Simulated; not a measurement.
# NbB2 under changes of volume

One of the cells (9.089 Å³/atom); the others are scaled copies at fixed shape and fractional positions:

```
Nb B
1.0
     3.08600    0.00000    0.00000
    -1.54300    2.67255    0.00000
     0.00000    0.00000    3.30600
Nb B
1 2
Cartesian
  0.0000 0.0000 0.0000
  1.5430 0.8909 1.6530
  0.0000 1.7817 1.6530
```

| Property | Result |
| --- | --- |
| Program | unnamed code |
| Functional | LDA |
| Potentials or basis | all-electron LAPW, scalar-relativistic |
| Cutoff | 274 eV (chosen from the basis error) |
| Basis error allowed | 0.002 eV/atom |
| k mesh | 10 × 10 × 8 |
| Occupations | fermi-dirac, width 0.05 eV |
| Spin | no spin polarisation |

| volume (Å³/atom) | energy over the lowest point (meV/atom) | pressure (GPa) |
| --- | --- | --- |
| 8.543 | 18.29 | 15.5 |
| 8.725 | 5.05 | 8.0 |
| 8.907 | 0.00 | 1.1 |
| 9.089 | 2.35 | -5.1 |
| 9.271 | 11.38 | -10.7 |
| 9.452 | ? | ? |
| 9.634 | 46.98 | -20.3 |

Q: What does the run at 9.452 Å³/atom give?

A: Energy over the lowest point 26.45 meV/atom; pressure -15.7 GPa.

Worked out: A Birch-Murnaghan fit of order 3 (a polynomial in V^(-2/3)) to the other rows has its minimum at 8.94 Å³/atom with B0 = V·E''(V) = 314 GPa and B' = 3.9 at fixed shape and positions, which overstates the stiffness. It gives 26.40 meV/atom at 9.452 Å³/atom, against the run's 26.45, and -dE/dV = -15.8 GPa, against -15.7.

Energies are extrapolated to zero smearing.

Time and hardware: 7 timed runs behind this (LDA single point; inputs of 3 atoms) needed 4.5 to 5.6 s of wall time each (median 4.9 s), on 2 threads of AMD EPYC 7R13 (Zen 3). Launch command: `dft run input.yaml --threads 2 --pin off --max-ram 8192MiB --backend cpu --events-out ev --progress --plain --runs-dir out`. The hosts were shared, and the program was a development build.
